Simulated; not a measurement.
Input of a run:

The input input.yaml:

```yaml
crystal:
  lattice:
    - [-1.6624996, 1.6624996, 5.70069652]
    - [1.6624996, -1.6624996, 5.70069652]
    - [1.6624996, 1.6624996, -5.70069652]
  atoms:
    - { symbol: Ta, position: [0.74958442, 0.74958442, 0.0] }
    - { symbol: Ta, position: [0.49958442, 0.99958442, 0.5] }
    - { symbol: P, position: [0.16641757, 0.16641757, 0.0] }
    - { symbol: P, position: [0.91641757, 0.41641757, 0.5] }
hamiltonian:
  xc: r2scan
  pseudopotentials: { kind: paw }
kpoints:
  mp_grid: { grid: [11, 11, 11] }
  band_path:
    path:
      - [[0.0, 0.0, 0.0], [-0.5, 0.5, 0.0], [-0.5, 0.5, -0.0425243085], [-0.2712621542, 0.2712621542, -0.2712621542], [0.0, 0.0, 0.0], [0.5, 0.5, -0.5], [0.2712621542, 0.7287378458, -0.7287378458], [0.0, 0.5, -0.5], [-0.25, 0.75, -0.25], [0.0425243085, 0.9574756915, -0.5], [0.5, 0.5, -0.5]]
      - [[-0.5, 0.5, 0.0], [-0.25, 0.75, -0.25]]
    npoints: 14
scf:
  occupations: { method: fermi_dirac, width: 0.05 }
  n_extra_bands: 10
output:
  forces: true
  stress: true
  eigenvalues: true
  fatbands: false
```

Potentials or basis: built-in PAW.

The run is started by

```bash
$ dft run input.yaml --threads 2 --pin off --max-ram 5632MiB --backend cpu --events-out ev --progress --plain --runs-dir out
```

Question: What does it give for the band gap on the k mesh?

Answer: None (metal or under the smearing width).

Question: Predict the largest force.

Answer: 0.007 eV/Å.

Question: Estimate the pressure.

Answer: -0.3 GPa.

Levels at the corners of the path, in eV from the Fermi level:
```tsv
point	band 16	band 17	band 18	band 19	band 20	band 21
Γ	-2.06	-1.77	-1.77	1.11	2.10	2.77
X	-3.51	-1.12	-1.12	3.65	3.65	3.85
Y	-3.48	-1.14	-1.14	3.40	3.40	3.78
S	-2.69	-1.96	-0.11	0.04	2.06	2.67
Γ	-2.06	-1.77	-1.77	1.11	2.10	2.77
Z	-3.13	-1.05	-1.05	1.57	1.57	2.95
S1	-2.69	-1.96	-0.11	0.04	2.06	2.67
N	-2.57	-1.82	-0.32	0.16	1.61	2.74
P	-3.53	-1.12	-1.12	3.66	3.66	3.87
Y1	-3.48	-1.14	-1.14	3.40	3.40	3.78
Z	-3.13	-1.05	-1.05	1.57	1.57	2.95
X	-3.51	-1.12	-1.12	3.65	3.65	3.85
P	-3.53	-1.12	-1.12	3.66	3.66	3.87
```

Caveat: spin-orbit coupling is left out, which moves the levels of the heavy elements; the PAW data sets come from PBE, with cores solved anew for the run's functional, which leaves a small shift of forces and pressure.
